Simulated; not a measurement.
# NaHg2 (P6/mmm): equation of state

Aim: energy against volume of NaHg2 in PBE, for its equilibrium volume and stiffness.

Everything below comes from runs of the program. Logs are shortened: lines on timing, memory, paths and dates and some standing lists are left out, and cuts for length are marked.

## Step 1: The crystal as given

It takes space group P6/mmm (No. 191, hexagonal). The conventional cell has a = 5.029 Å, b = 5.029 Å, c = 3.230 Å, α = 90.00°, β = 90.00°, γ = 120.00°. Around Hg (site symmetry -6m2) lie 5 Hg at 2.90 to 3.23 Å and 6 Na at 3.32 Å. Na (site symmetry 6/mmm) is surrounded by 2 Na at 3.23 Å and 12 Hg at 3.32 Å.

## Step 2: Single point, PBE, 22.17 Å³/atom (volume scaled by 0.94)

input.yaml reads:

```yaml
crystal:
  lattice:
    - [4.9263385407, 0.0, 0.0]
    - [-2.4631692704, 4.2663343239, 0.0]
    - [0.0, 0.0, 3.1644549656]
  atoms:
    - { symbol: Hg, position: [0.6666666667, 0.3333333333, 0.5] }
    - { symbol: Hg, position: [0.3333333333, 0.6666666667, 0.5] }
    - { symbol: Na, position: [0.0, 0.0, 0.0] }
hamiltonian:
  xc: pbe
  pseudopotentials: { kind: paw }
kpoints:
  mp_grid: { grid: [6, 6, 8] }
scf:
  occupations: { method: fermi_dirac, width: 0.05 }
output:
  forces: true
  stress: true
  eigenvalues: true
```

Potentials or basis: built-in PAW.

The run is started by

```sh
dft run input.yaml --threads 2 --pin off --max-ram 5120MiB --backend cpu --events-out ev --progress --plain --runs-dir out
```

The program printed:

```text
Warning: RAYON_NUM_THREADS=2 ignored (pool sized by the plan → 2); use --threads N
Engine: dft, x86_64-unknown-linux-gnu
Pseudopotentials: kind: paw
Pseudopotential: Hg, paw, valence charge 20, recommended cutoff 420 eV (normal), Hg.paw
Pseudopotential: Na, paw, valence charge 9, recommended cutoff 420 eV (normal), Na.paw
Functional definition: PBE
  parameter kappa = 0.804
  parameter beta = 0.06672455060314922
  exchange = pbe_x(kappa = kappa, mu = beta*pi^2/3)
  correlation = pbe_c(beta = beta)
Crystal: 3 atoms, lattice volume = 66.509 Å³
Basis set: ecut = 420 eV, 1337 PW (Γ), exchange–correlation on 72×72×48 points (8 copies of the dense FFT grid, shifted against one another)
Bands: 30, of which v1, the nominal top of the filled ones, is band 25 counted from 1 (24 counted from 0)
Symmetry: 24 space group operations
Space group: P6/mmm (ITA 191), of the structure as read, at distance tolerance 4.1e-5 Å
k-points: 35 of 288
Non-local potential: Hg, projectors of the file, l = 0: 3, l = 1: 2, l = 2: 2, l = 3: 1
Non-local potential: Na, projectors of the file, l = 0: 3, l = 1: 2, l = 2: 1
PAW form: soft (Blöchl's): semilocal exchange-correlation on the pseudo side does not see the compensation charge
PAW one-centre angular grid: Hg, 590 points (default); XC on 64 Gauss nodes
PAW one-centre angular grid: Na, 110 points (default); XC on 64 Gauss nodes
Initial density: superposition of atomic densities (neutral atoms: chi_scale 0, normalization atom), corrected by the library's trained network
Initial wavefunctions: pseudopotential atomic-orbital guess
Functional: x = pbe(κ = 0.804, μ = 0.2195149727645171), c = pbe(β = 0.06672455060314922)
SCF iter   1: F=—  HF=-29113.904397 eV  |F-HF|=—  |Δ(HF+E_count)|=         —  Δρ=1.45e-3  dr2=2.02e-3  ethr=1.77e-3  ⟨swp⟩=6.2  Hψ=4082  notcnv=0
preconditioner: auto → Resta (q_TF=auto, 2.593 Å⁻¹)  ε∞=3.9  [insulator: Δε(μ)=0.122 eV  Ē_g=15.002 eV  σ=0.050 eV  W_gap=0.54  n_scr=26 (ndim 8)  ℏωp=25.4 eV  f_vac=0.002  D(μ)=0.35/eV (n_scr^D=0)  ε∞_Penn≈3.9]
SCF iter   2: F=—  HF=-29113.905501 eV  |F-HF|=—  |Δ(HF+E_count)|=   1.10e-3  Δρ=7.60e-4  dr2=6.56e-4  ethr=4.13e-6  ⟨swp⟩=2.0  Hψ=1726  notcnv=0
SCF iter   3: F=—  HF=-29113.905497 eV  |F-HF|=—  |Δ(HF+E_count)|=   3.51e-6  Δρ=2.41e-4  dr2=8.00e-5  ethr=1.34e-6  ⟨swp⟩=1.9  Hψ=1122  notcnv=0
SCF iter   4: F=—  HF=-29113.905485 eV  |F-HF|=—  |Δ(HF+E_count)|=   1.22e-5  Δρ=5.67e-5  dr2=2.23e-6  ethr=1.63e-7  ⟨swp⟩=2.0  Hψ=1411  notcnv=0  defer=1
iter 5 did not close the SCF: its close was put off for the readings that it lacked (scf_convergence_deferred on its scf_iter line)
SCF iter   5: F=-29113.905486 eV  HF=-29113.905486 eV  |F-HF|=3.39e-9  |Δ(HF+E_count)|=   9.73e-7  Δρ=1.19e-5  dr2=7.86e-8  ethr=4.54e-9  ⟨swp⟩=2.0  Hψ=1610  notcnv=0  defer=1
SCF iter   6: F=-29113.905486 eV  HF=-29113.905486 eV  |F-HF|=1.09e-11  |Δ(HF+E_count)|=   2.45e-8  Δρ=3.48e-6  dr2=5.90e-9  ethr=1.60e-10  ⟨swp⟩=4.4  Hψ=3977  notcnv=0
SCF 1 converged in 6 iterations: F = -29113.905486 eV  dr2 = 5.90e-9
SCF converged after 6 iterations
Free energy (F): -29113.905486 eV
Harris-Foulkes:  -29113.905486 eV  (|F-HF|=1.09e-11)
Internal energy: -29113.901561 eV  (E = F + TS)
E sigma→0 (E₀):  -29113.903523 eV
Entropy (-TS):   -0.003925 eV (-1.308 meV/atom)
Fermi energy:    12.411335 eV
--- Per-component energies (eV) ---
  E_band       = -1038.961099
  E_kinetic    = 1331.727750
  E_local      = -6672.279453  (includes V_loc(G=0)·N_el)
  E_nonlocal   = 257.277780
  E_hartree    = 2772.274256
  E_xc         = -482.507845
  E_vxc        = -578.297560  (∫ρ·V_xc dr)
  E_paw        = -20151.029014  (= ΣΔE_a)
  E_vpaw       = -921.942467  (= ΣTr[D̂ρ^β])
  E_aug_tail   = 0.001848  (compensation charges beyond the density's cutoff)
  E_ewald      = -6169.366883
  E_smearing   = -0.003925  (= −TS)
  E_closure    = -0.000000  (closes the sum)
  Σ components = -29113.905486   (vs F -29113.905486, Δ=0.00e0)
--- Forces (eV/Å), atoms counted from 1 ---
  atom   1  Hg     0.00000000    -0.00000000     0.00000000
  atom   2  Hg    -0.00000000     0.00000000     0.00000000
  atom   3  Na    -0.00000000     0.00000000     0.00000000
  max |Σ_I F_I| component: 5.55e-17 eV/Å
--- Stress (GPa, compression-positive) ---
        6.011960      -0.000000       0.000000
       -0.000000       6.011960       0.000000
        0.000000       0.000000       4.340294
  P = ⅓ Tr σ = 5.4547 GPa (54.547 kbar)
--- Band table (eV; the first three rows and the last of 35) ---
  k-point 0: bands = ["-103.0137", "-103.0089", "-51.4880", "-51.4880", "-51.4233", "-51.4233", "-51.4173", "-51.4063", "-40.2630", "-12.1796", "-12.1796", "-12.1682", "3.5940", "4.0850", "4.6854", "4.6854", "4.7135", "5.0122", "5.0122", "5.1619", "5.1619", "5.8114", "5.8114", "12.4735", "13.5074", "13.5074", "16.2242", "16.2242", "16.4706", "20.0152"]
  k-point 1: bands = ["-103.0136", "-103.0088", "-51.4877", "-51.4877", "-51.4231", "-51.4231", "-51.4208", "-51.4096", "-40.2621", "-12.1827", "-12.1778", "-12.1778", "3.7222", "4.3473", "4.6871", "4.6871", "4.9344", "5.0285", "5.0285", "5.0500", "5.0500", "5.7395", "5.7395", "12.6227", "13.8528", "13.8528", "16.4485", "16.4485", "16.6787", "17.8314"]
  k-point 2: bands = ["-103.0134", "-103.0087", "-51.4871", "-51.4871", "-51.4291", "-51.4225", "-51.4225", "-51.4177", "-40.2600", "-12.2176", "-12.1735", "-12.1735", "3.9117", "4.6446", "4.6446", "4.8481", "4.8481", "5.0712", "5.0712", "5.2802", "5.4999", "5.5686", "5.5686", "13.1327", "14.7232", "14.7655", "14.7655", "17.0893", "17.0893", "17.2837"]
  k-point 34: bands = ["-103.0108", "-103.0108", "-51.4919", "-51.4540", "-51.4540", "-51.4350", "-51.4350", "-51.4160", "-40.2570", "-12.2655", "-12.1684", "-12.1684", "4.0444", "4.1522", "4.4855", "4.4855", "4.7522", "4.7522", "5.5177", "6.0223", "6.0223", "6.2872", "9.9837", "9.9837", "12.3451", "12.6276", "12.6276", "17.0038", "20.5422", "20.5422"]
```

It took 2.2 s on 2 threads of Intel Xeon at 2.70GHz, shared host; peak memory 0.39 GiB.

Results:

```yaml
Free_energy: -29113.9055 eV
Pressure: 5.5 GPa
Band_gap_on_the_k_mesh: none (metal or under the smearing width)
```

## Step 3: Single point, PBE, 22.64 Å³/atom (volume scaled by 0.96)

Edit input.yaml of step 2 so:

```diff
@@ -2,5 +2,5 @@
   lattice:
-    - [4.9263385407, 0.0, 0.0]
-    - [-2.4631692704, 4.2663343239, 0.0]
-    - [0.0, 0.0, 3.1644549656]
+    - [4.9610322087, 0.0, 0.0]
+    - [-2.4805161044, 4.2963799217, 0.0]
+    - [0.0, 0.0, 3.186740594]
   atoms:
```

Potentials or basis: built-in PAW.

The run is started by

```sh
dft run input.yaml --threads 2 --pin off --max-ram 5120MiB --backend cpu --events-out ev --progress --plain --runs-dir out
```

Wall time 2.2 s (2 threads of Intel Xeon at 2.70GHz, shared host); peak memory 0.39 GiB.

The run converged. Its results:

| Item | Value |
| --- | --- |
| Free energy | -29113.9487 eV |
| Pressure | 4.4 GPa |
| Band gap on the k mesh | none (metal or under the smearing width) |

## Step 4: Single point, PBE, 23.11 Å³/atom (volume scaled by 0.98)

Edit input.yaml of step 3 so:

```diff
@@ -2,5 +2,5 @@
   lattice:
-    - [4.9610322087, 0.0, 0.0]
-    - [-2.4805161044, 4.2963799217, 0.0]
-    - [0.0, 0.0, 3.186740594]
+    - [4.9952473052, 0.0, 0.0]
+    - [-2.4976236526, 4.3260110644, 0.0]
+    - [0.0, 0.0, 3.2087188098]
   atoms:
```

Potentials or basis: built-in PAW.

The run is started by

```sh
dft run input.yaml --threads 2 --pin off --max-ram 5120MiB --backend cpu --events-out ev --progress --plain --runs-dir out
```

The program printed:

```text
Warning: RAYON_NUM_THREADS=2 ignored (pool sized by the plan → 2); use --threads N
Engine: dft, x86_64-unknown-linux-gnu
Pseudopotentials: kind: paw
Pseudopotential: Hg, paw, valence charge 20, recommended cutoff 420 eV (normal), Hg.paw
Pseudopotential: Na, paw, valence charge 9, recommended cutoff 420 eV (normal), Na.paw
Functional definition: PBE
  parameter kappa = 0.804
  parameter beta = 0.06672455060314922
  exchange = pbe_x(kappa = kappa, mu = beta*pi^2/3)
  correlation = pbe_c(beta = beta)
Crystal: 3 atoms, lattice volume = 69.339 Å³
Basis set: ecut = 420 eV, 1349 PW (Γ), exchange–correlation on 72×72×48 points (8 copies of the dense FFT grid, shifted against one another)
Bands: 30, of which v1, the nominal top of the filled ones, is band 25 counted from 1 (24 counted from 0)
Symmetry: 24 space group operations
Space group: P6/mmm (ITA 191), of the structure as read, at distance tolerance 4.1e-5 Å
k-points: 35 of 288
Non-local potential: Hg, projectors of the file, l = 0: 3, l = 1: 2, l = 2: 2, l = 3: 1
Non-local potential: Na, projectors of the file, l = 0: 3, l = 1: 2, l = 2: 1
PAW form: soft (Blöchl's): semilocal exchange-correlation on the pseudo side does not see the compensation charge
PAW one-centre angular grid: Hg, 590 points (default); XC on 64 Gauss nodes
PAW one-centre angular grid: Na, 110 points (default); XC on 64 Gauss nodes
Initial density: superposition of atomic densities (neutral atoms: chi_scale 0, normalization atom), corrected by the library's trained network
Initial wavefunctions: pseudopotential atomic-orbital guess
Functional: x = pbe(κ = 0.804, μ = 0.2195149727645171), c = pbe(β = 0.06672455060314922)
SCF iter   1: F=—  HF=-29113.982049 eV  |F-HF|=—  |Δ(HF+E_count)|=         —  Δρ=1.40e-3  dr2=2.41e-3  ethr=1.77e-3  ⟨swp⟩=6.2  Hψ=4099  notcnv=0
preconditioner: auto → Kerker (q_TF=auto, 2.575 Å⁻¹)  [metal: Δε(μ)=0.045 eV  Ē_g=14.779 eV  σ=0.050 eV  W_gap=0.21  n_scr=26 (ndim 8)  ℏωp=24.8 eV  f_vac=0.004  D(μ)=0.51/eV (n_scr^D=0)]
SCF iter   2: F=—  HF=-29113.983102 eV  |F-HF|=—  |Δ(HF+E_count)|=   1.05e-3  Δρ=9.15e-4  dr2=1.30e-3  ethr=4.91e-6  ⟨swp⟩=2.0  Hψ=1719  notcnv=0
SCF iter   3: F=—  HF=-29113.982955 eV  |F-HF|=—  |Δ(HF+E_count)|=   1.47e-4  Δρ=3.37e-4  dr2=2.50e-4  ethr=2.65e-6  ⟨swp⟩=1.7  Hψ=1061  notcnv=0
SCF iter   4: F=—  HF=-29113.982905 eV  |F-HF|=—  |Δ(HF+E_count)|=   4.97e-5  Δρ=1.17e-4  dr2=2.05e-5  ethr=5.09e-7  ⟨swp⟩=2.1  Hψ=1397  notcnv=0  defer=2
SCF iter   5: F=—  HF=-29113.982901 eV  |F-HF|=—  |Δ(HF+E_count)|=   4.49e-6  Δρ=4.50e-5  dr2=2.18e-6  ethr=4.17e-8  ⟨swp⟩=2.0  Hψ=1463  notcnv=0  defer=1
SCF iter   6: F=—  HF=-29113.982900 eV  |F-HF|=—  |Δ(HF+E_count)|=   6.38e-7  Δρ=1.67e-5  dr2=2.85e-7  ethr=4.45e-9  ⟨swp⟩=2.1  Hψ=1583  notcnv=0  defer=1
SCF iter   7: F=-29113.982900 eV  HF=-29113.982900 eV  |F-HF|=2.00e-8  |Δ(HF+E_count)|=   7.32e-8  Δρ=6.45e-6  dr2=4.05e-8  ethr=2.04e-10  ⟨swp⟩=6.4  Hψ=3741  notcnv=0
SCF 1 converged in 7 iterations: F = -29113.982900 eV  dr2 = 4.05e-8
SCF converged after 7 iterations
Free energy (F): -29113.982900 eV
Harris-Foulkes:  -29113.982900 eV  (|F-HF|=2.00e-8)
Internal energy: -29113.977974 eV  (E = F + TS)
E sigma→0 (E₀):  -29113.980437 eV
Entropy (-TS):   -0.004926 eV (-1.642 meV/atom)
Fermi energy:    11.736214 eV
--- Per-component energies (eV) ---
  E_band       = -1067.530258
  E_kinetic    = 1330.791519
  E_local      = -6813.749093  (includes V_loc(G=0)·N_el)
  E_nonlocal   = 257.516136
  E_hartree    = 2828.913151
  E_xc         = -481.933672
  E_vxc        = -577.494287  (∫ρ·V_xc dr)
  E_paw        = -20151.256548  (= ΣΔE_a)
  E_vpaw       = -922.415407  (= ΣTr[D̂ρ^β])
  E_aug_tail   = 0.001829  (compensation charges beyond the density's cutoff)
  E_ewald      = -6084.261297
  E_smearing   = -0.004926  (= −TS)
  E_closure    = -0.000000  (closes the sum)
  Σ components = -29113.982900   (vs F -29113.982900, Δ=0.00e0)
--- Forces (eV/Å), atoms counted from 1 ---
  atom   1  Hg     0.00000000    -0.00000000     0.00000000
  atom   2  Hg     0.00000000     0.00000000     0.00000000
  atom   3  Na     0.00000000     0.00000000     0.00000000
  max |Σ_I F_I| component: 1.85e-17 eV/Å
--- Stress (GPa, compression-positive) ---
        3.782001      -0.000000       0.000000
       -0.000000       3.782001       0.000000
        0.000000       0.000000       2.680094
  P = ⅓ Tr σ = 3.4147 GPa (34.147 kbar)
--- Band table (eV; the first three rows and the last of 35) ---
  k-point 0: bands = ["-103.5813", "-103.5775", "-52.0502", "-52.0502", "-51.9957", "-51.9957", "-51.9865", "-51.9773", "-40.9609", "-12.8747", "-12.8747", "-12.8704", "3.1920", "3.6217", "4.1588", "4.1588", "4.1947", "4.4683", "4.4683", "4.5967", "4.5967", "5.1943", "5.1943", "11.6355", "12.8595", "12.8595", "15.4440", "15.4440", "15.6629", "19.1787"]
  k-point 1: bands = ["-103.5812", "-103.5774", "-52.0500", "-52.0500", "-51.9955", "-51.9955", "-51.9894", "-51.9801", "-40.9602", "-12.8831", "-12.8732", "-12.8732", "3.2998", "3.8858", "4.1607", "4.1607", "4.3988", "4.4833", "4.4833", "4.4948", "4.4948", "5.1288", "5.1288", "11.7850", "13.1868", "13.1868", "15.6627", "15.6627", "15.8629", "17.0319"]
  k-point 2: bands = ["-103.5811", "-103.5773", "-52.0494", "-52.0494", "-51.9963", "-51.9950", "-51.9950", "-51.9868", "-40.9584", "-12.9135", "-12.8695", "-12.8695", "3.4619", "4.1252", "4.1252", "4.3078", "4.3078", "4.5222", "4.5222", "4.7934", "4.9189", "4.9731", "4.9731", "12.2928", "13.9919", "14.0555", "14.0555", "16.2898", "16.2898", "16.4611"]
  k-point 34: bands = ["-103.5790", "-103.5790", "-52.0534", "-52.0216", "-52.0216", "-52.0011", "-52.0011", "-51.9896", "-40.9559", "-12.9554", "-12.8651", "-12.8651", "3.5619", "3.6750", "3.9759", "3.9759", "4.2288", "4.2288", "4.9255", "5.3964", "5.3964", "5.6328", "9.2866", "9.2866", "11.7259", "12.0185", "12.0185", "16.1807", "19.5847", "19.5847"]
```

It took 2.3 s on 2 threads of Intel Xeon at 2.70GHz, shared host; peak memory 0.39 GiB.

Results:

```yaml
Free_energy: -29113.9829 eV
Pressure: 3.4 GPa
Band_gap_on_the_k_mesh: none (metal or under the smearing width)
```

## Step 5: Single point, PBE, 23.58 Å³/atom

Edit input.yaml of step 4 so:

```diff
@@ -2,5 +2,5 @@
   lattice:
-    - [4.9952473052, 0.0, 0.0]
-    - [-2.4976236526, 4.3260110644, 0.0]
-    - [0.0, 0.0, 3.2087188098]
+    - [5.029, 0.0, 0.0]
+    - [-2.5145, 4.3552417556, 0.0]
+    - [0.0, 0.0, 3.2304]
   atoms:
@@ -20 +20,5 @@
   eigenvalues: true
+  write_density: true
+  write_potential: true
+  elf: true
+  volumetric_format: npy
```

The run is started by

```sh
dft run input.yaml --threads 2 --pin off --max-ram 5120MiB --backend cpu --events-out ev --progress --plain --runs-dir out
```

Wall time 3.2 s (2 threads of Intel Xeon at 2.70GHz, shared host); peak memory 0.4 GiB.

The run converged. Its results:

```yaml
Free_energy: -29114.0094 eV
Pressure: 2.6 GPa
Band_gap_on_the_k_mesh: none (metal or under the smearing width)
```

## Step 6: Single point, PBE, 24.06 Å³/atom (volume scaled by 1.02)

Edit input.yaml of step 5 so:

```diff
@@ -2,5 +2,5 @@
   lattice:
-    - [5.029, 0.0, 0.0]
-    - [-2.5145, 4.3552417556, 0.0]
-    - [0.0, 0.0, 3.2304]
+    - [5.0623056064, 0.0, 0.0]
+    - [-2.5311528032, 4.3840852568, 0.0]
+    - [0.0, 0.0, 3.251794001]
   atoms:
@@ -20,5 +20 @@
   eigenvalues: true
-  write_density: true
-  write_potential: true
-  elf: true
-  volumetric_format: npy
```

Potentials or basis: built-in PAW.

The run is started by

```sh
dft run input.yaml --threads 2 --pin off --max-ram 5120MiB --backend cpu --events-out ev --progress --plain --runs-dir out
```

It took 3.2 s on 2 threads of Intel Xeon at 2.70GHz, shared host; peak memory 0.39 GiB.

Results (log left out):

| Quantity | Value |
| --- | --- |
| Free energy | -29114.0294 eV |
| Pressure | 1.9 GPa |
| Band gap on the k mesh | none (metal or under the smearing width) |

## Step 7: Single point, PBE, 24.53 Å³/atom (volume scaled by 1.04)

Edit input.yaml of step 6 so:

```diff
@@ -2,5 +2,5 @@
   lattice:
-    - [5.0623056064, 0.0, 0.0]
-    - [-2.5311528032, 4.3840852568, 0.0]
-    - [0.0, 0.0, 3.251794001]
+    - [5.0951786418, 0.0, 0.0]
+    - [-2.5475893209, 4.4125541406, 0.0]
+    - [0.0, 0.0, 3.2729101381]
   atoms:
```

The run is started by

```sh
dft run input.yaml --threads 2 --pin off --max-ram 5120MiB --backend cpu --events-out ev --progress --plain --runs-dir out
```

It took 3.2 s on 2 threads of Intel Xeon at 2.70GHz, shared host; peak memory 0.39 GiB.

It converged, with:

```yaml
Free_energy: -29114.0438 eV
Pressure: 1.3 GPa
Band_gap_on_the_k_mesh: none (metal or under the smearing width)
```

## Step 8: Single point, PBE, 25.00 Å³/atom (volume scaled by 1.06)

Edit input.yaml of step 7 so:

```diff
@@ -2,5 +2,5 @@
   lattice:
-    - [5.0951786418, 0.0, 0.0]
-    - [-2.5475893209, 4.4125541406, 0.0]
-    - [0.0, 0.0, 3.2729101381]
+    - [5.127632884, 0.0, 0.0]
+    - [-2.563816442, 4.4406603388, 0.0]
+    - [0.0, 0.0, 3.2937572616]
   atoms:
```

The run is started by

```sh
dft run input.yaml --threads 2 --pin off --max-ram 5120MiB --backend cpu --events-out ev --progress --plain --runs-dir out
```

Wall time 2.9 s (2 threads of Intel Xeon at 2.70GHz, shared host); peak memory 0.4 GiB.

It converged, with:

* Free energy: -29114.0534 eV
* Pressure: 0.8 GPa
* Band gap on the k mesh: none (metal or under the smearing width)

## Step 9: Equation of state, PBE

Potentials or basis: built-in PAW.

No new run: the results of the series are fitted here.

Results:

```yaml
Equilibrium_volume: "26.05 Å³/atom (rough: see the caveat)"
Bulk_modulus_at_fixed_shape_and_positions: 17.2 GPa (rough)
```

Energy against volume, from the lowest point:
| volume (Å³/atom) | energy (meV/atom) |
| --- | --- |
| 22.170 | 49.30 |
| 22.641 | 34.90 |
| 23.113 | 23.50 |
| 23.585 | 14.65 |
| 24.056 | 7.98 |
| 24.528 | 3.19 |
| 25.000 | 0.00 |

Caveat: the fit is doubtful: noisy points or a state that changes with volume; the minimum lies near or beyond the end of the volumes run; the cell was scaled at fixed shape and fractional positions, which overstates the stiffness of a crystal with free parameters, most of all of layers and chains. The run has no spin-orbit coupling, so splittings on Hg are missing.
